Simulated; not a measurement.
MnSe:

```
Se Mn
1.0
     0.00000    2.91000    2.91000
     2.91000    0.00000    2.91000
     2.91000    2.91000    0.00000
Se Mn
1 1
Direct
  0.75000 0.75000 0.75000
  0.00000 0.00000 0.00000
```

Base run:

```yaml
Program: an electronic-structure code
Functional: LDA
Potentials_or_basis: built-in PAW
Cutoff: "420 eV (not typed: the program's choice for these potentials)"
k_mesh: 8 × 8 × 8
Occupations: fermi-dirac, width 0.05 eV
Spin: collinear spin, ferromagnetic start
Starting_moments: "[0.0, 4.0] μB"
Hubbard_terms: Mn d U = 4 eV
```

Its results: band gap on the k mesh 0.69 eV, direct; pressure 1.5 GPa; net moment 5.00 μB per cell; site moments Se +0.05; Mn +4.39 μB.

The run is repeated on the same cell with these changes: hubbard terms from Mn d U = 4 eV to Mn d U = 2 eV. What comes out?

Band gap on the k mesh 0.26 eV, indirect (least direct gap 0.49 eV); pressure 0.0 GPa; net moment 5.00 μB per cell; site moments Se +0.08; Mn +4.31 μB.

Caveats: the magnetic or orbital state may not be the lowest; a cell with one magnetic atom can't hold antiferromagnetic order, which such compounds often take; the PAW data sets come from PBE, with cores solved anew for the run's functional, which leaves a small shift of forces and pressure; the density of states is complete only up to the lowest level of the last band computed.

A k mesh can miss the band edges.

Timing: of two timed runs behind this (inputs of 2 atoms), the shorter needed 8.3 s of wall time and the longer 8.7 s, on 2 threads of Arm Neoverse V2. Launch command: `dft run input.yaml --threads 2 --pin off --max-ram 5632MiB --backend cpu --events-out ev --progress --plain --runs-dir out`. The hosts were shared with other jobs. The program was a development build.
